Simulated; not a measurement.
**What moves the pressure of LaAg?**

```yaml
crystal:
  lattice:
    - [3.80799, 0.00000, 0.00000]
    - [0.00000, 3.80799, 0.00000]
    - [0.00000, 0.00000, 3.81828]
  atoms:
    - { symbol: La, position: [0.50000, 0.50000, 0.50000] }
    - { symbol: Ag, position: [0.00000, 0.00000, 0.00000] }
```

Atom numbers follow the list: La1, Ag2.

Structure from Materials Project entry mp-1948 (possibly hypothetical), not relaxed further.

Level of theory: DFT, PBEsol, all-electron LAPW, scalar-relativistic.

Settings: a Γ-centred 10×10×10 k mesh, Fermi–Dirac smearing of 0.05 eV, basis error target 1 meV/atom, no spin polarisation.

Spin–orbit coupling is off unless a change turns it on.

In this reference run the pressure is -2.4 GPa (positive in compression). Each change below is made alone, on the same k mesh, with fractional coordinates held unless an atom is moved; x, y and z are the Cartesian axes.

Task: One change shifts the pressure by -0.9 GPa. Which?
A. no relativity
B. volume scaled by 1.02
C. functional lda
D. x and y strained by -1.5 %, z held
E. atom 2 (Ag) moved by (0.0173, 0.0173, 0.0173) Å
F. functional pbe

Result: B. The others give: x and y strained by -1.5 %, z held, +1.5 GPa; no relativity, +2.6 GPa; functional pbe, +3.3 GPa; atom 2 (Ag) moved by (0.0173, 0.0173, 0.0173) Å, 0.0 GPa; functional lda, -2.1 GPa.

Time and hardware: 7 timed runs behind this (inputs of 2 atoms) took 19 to 67 s of wall time each (median 39 s), on one thread (processor not recorded). The program was a development build.
